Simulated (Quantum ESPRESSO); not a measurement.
Runs of Quantum ESPRESSO 7.5 on BaFeO3. It takes space group Pm-3m (No. 221, cubic). The conventional cell has a = 4.020 Å, b = 4.020 Å, c = 4.020 Å, α = 90.00°, β = 90.00°, γ = 90.00°. Ba (site symmetry m-3m) is surrounded by 12 O at 2.84 Å. Around Fe (site symmetry m-3m) lie 6 O at 2.01 Å. Around O (site symmetry 4/mmm) lie 2 Fe at 2.01 Å. 

```csv
cell,gap on the mesh (eV),pressure (GPa),moment (μB)
relaxed to 30 GPa,none,30.0,3.09
relaxed to 2 GPa,none,2.0,3.66
relaxed to 10 GPa,none,10.0,3.10
relaxed to 20 GPa,none,20.0,3.09
relaxed to 0.3 kbar,none,0.0,(a)
relaxed to 5 GPa,none,5.0,3.23
```

Alike in all rows: task relaxation of cell and atoms; level PBEsol; potentials or basis GBRV 1.5 PBEsol; spin collinear, ferromagnetic start; k mesh 5 × 5 × 5; cutoff (eV) 871; smearing fermi-dirac 0.05 eV.

Task: Fill in the values left out.

Result: (a) 3.72.

Caveats: a cell with one magnetic atom can't hold antiferromagnetic order, which such compounds often take; semilocal functionals often make such compounds metallic where correlation or magnetic order opens a gap, which also shifts bond lengths.

A k mesh can miss the band edges, and the runs leave out spin-orbit coupling on Ba.

A gap of «none» marks a metal or a gap under the smearing width.

Timing: 6 timed runs behind this (PBEsol cell relaxation; inputs of 5 atoms) took 3.7 to 4.2 min of wall time each (median 4.1 min), on 2 MPI ranks of Arm Neoverse V2. Launch command: `OMP_NUM_THREADS=1 mpirun -n 2 pw.x -nk 2 -in pw.in > pw.out`. The hosts were shared, so the times are rough.
